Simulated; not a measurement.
**Settings and field gradients in La2GeO5**

Cell: a Materials Project structure (computed, not necessarily an observed phase).

Space group P2_1/c (No. 14); a = 9.6081, b = 7.4727, c = 7.1014 Å, β = 107.41°.

```csv
site,Wyckoff,site symmetry,x,y,z
La1,4e,1,0.3825,0.6446,0.0836
La3,4e,1,0.9783,0.3752,0.7653
Ge,4e,1,0.2980,0.4117,0.5402
O13,4e,1,0.5919,0.7727,0.4473
O14,4e,1,0.1102,0.1376,0.9903
O16,4e,1,0.8862,0.1212,0.5510
O19,4e,1,0.6307,0.0451,0.7501
O22,4e,1,0.2913,0.9236,0.8557
```

One atom of each set is listed.

Reference run. Level of theory: DFT, PBE, plane waves and PAW, scalar-relativistic, 420 eV cutoff, Γ-centred 3×3×4 k-points, Fermi–Dirac smearing 0.02 eV.

It gives V_zz (10²¹ V/m²) La3 -13.66 (η 0.62), O13 9.12 (η 0.12), Ge 6.68 (η 0.83), among others. Each of these runs changes the input as listed (caps on SCF iterations aside):

A. scf.max_iter: not typed → 2
B. hamiltonian.hubbard: not typed → {sites: [{species: La, l: f, u_eff: 6.0}], double_counting: fll}

Q: How does each run end, and how far do the gradients move?

A: 

| run | La3 V_zz (η) | O13 V_zz (η) | Ge V_zz (η) | largest change of a gradient tensor, all atoms | note |
| --- | --- | --- | --- | --- | --- |
| A | – | – | – | – | not converged |
| B | -14.24 (0.60) | 9.13 (0.13) | 6.69 (0.82) | 0.79 | converged |

Run B moves a gradient tensor by up to 0.79, on La3 (V_zz from -13.66 to -14.24); against its own size the tensor moves most on O16 among sites above 0.3 (by 0.20, V_zz from -0.61 to -0.80). Run A holds a cap of too few SCF iterations.

On the reference run: The largest force is 0.4 eV/Å, so the atoms aren't at the calculated equilibrium and relaxing them would move these values. Without spin–orbit coupling (the program notes it for La) the gradients can shift by some per cent, and by up to a factor of two, as the program warns.

Run times: 3 timed runs behind this (inputs of 32 atoms; 1 unconverged or failed) lasted 92 s to 4.4 min of wall time each, on one thread of Arm Neoverse V2. Launch command: `dft run input.yaml --threads 1 --pin off --max-ram 3072MiB --backend cpu --events-out ev --progress --plain --runs-dir out`. The hosts were shared, so the times are rough. The program was a development build.
